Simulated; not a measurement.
**Compressing BePd**

Computed with DFT PBEsol, scalar-relativistic, plane waves, PAW. (420 eV cutoff, 14×14×14 k-mesh, Gaussian smearing of 0.10 eV, no spin polarisation)

The relaxed crystal:

```
CELL_PARAMETERS angstrom
2.79764 0.00000 0.00000
0.00000 2.79764 0.00000
0.00000 0.00000 2.79764
ATOMIC_POSITIONS crystal
Be 0.00000 0.00000 0.00000
Pd 0.50000 0.50000 0.50000
```

Cell and atoms are relaxed at each pressure within the symmetry of the start, at zero temperature, so transitions that lower the symmetry aren't seen. The k-mesh given is that at zero pressure and may differ at others. a, b and c are the lengths of the cell vectors above.

```
P (GPa) V (Å³/atom) V/V0  a (Å) b (Å) c (Å)
     -3        11.13  1.016  2.813  2.813  2.813
      0        10.95  1.000  2.798  2.798  2.798
      3        10.78  0.985  2.784  2.784  2.784
      8        10.54  0.962  2.762  2.762  2.762
     15        10.24  0.935  2.736  2.736  2.736
     30         9.72  0.887  2.688  2.688  2.688
     60         8.97  0.819  2.618  2.618  2.618
```

What bulk modulus and pressure derivative fit these points?

A third-order Birch–Murnaghan fit gives B0 = 192 GPa and B0' = 4.5.

Cost: 7 of the runs behind this (inputs of 2 atoms) needed 6 to 10 s of wall time each (median 9.2 s), on one thread of Arm Neoverse V1. For example: PBEsol cell relaxation, 10 s. The hosts were shared, so the times are rough. The program was a development build.
